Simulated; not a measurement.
Crystal: TiPt.

```
Pt Ti
1.0
     3.19200    0.00000    0.00000
     0.00000    3.19200    0.00000
     0.00000    0.00000    3.19200
Pt Ti
1 1
Direct
  0.00000 0.00000 0.00000
  0.50000 0.50000 0.50000
```

Base run:

| Quantity | Value |
| --- | --- |
| Program | unnamed code |
| Functional | PBE |
| Potentials or basis | built-in PAW |
| Cutoff | 420 eV (not typed: the program's choice for these potentials) |
| k mesh | 8 × 8 × 8 |
| Occupations | fermi-dirac, width 0.05 eV |
| Spin | no spin polarisation |
| Hubbard terms | Pt d U = 4 eV, Ti d U = 4 eV |

Its results: band gap on the k mesh none (metal or under the smearing width); pressure 7.5 GPa.

Problem. After a change of settings the same cell gave: band gap on the k mesh none (metal or under the smearing width); pressure 1.7 GPa. Which change was it?
A. hubbard terms from Pt d U = 4 eV, Ti d U = 4 eV to Pt d U = 2 eV, Ti d U = 2 eV
B. hubbard terms from Pt d U = 4 eV, Ti d U = 4 eV to none; hubbard projectors from ortho-atomic (the default) to none
C. hubbard terms from Pt d U = 4 eV, Ti d U = 4 eV to Pt d U = 5 eV, Ti d U = 5 eV

Solution. A.

Caveats: U without spin polarisation on a metal has little footing; the U is typed as a test and isn't derived for this compound.

Timing: 5 timed runs behind this (inputs of 2 atoms) took 1.6 to 3 s of wall time each (median 2.8 s), on 2 threads of Arm Neoverse V1. Launch command: `dft run input.yaml --threads 2 --pin off --max-ram 5632MiB --backend cpu --events-out ev --progress --plain --runs-dir out`. The hosts were shared, so the times are rough. The program was a development build.
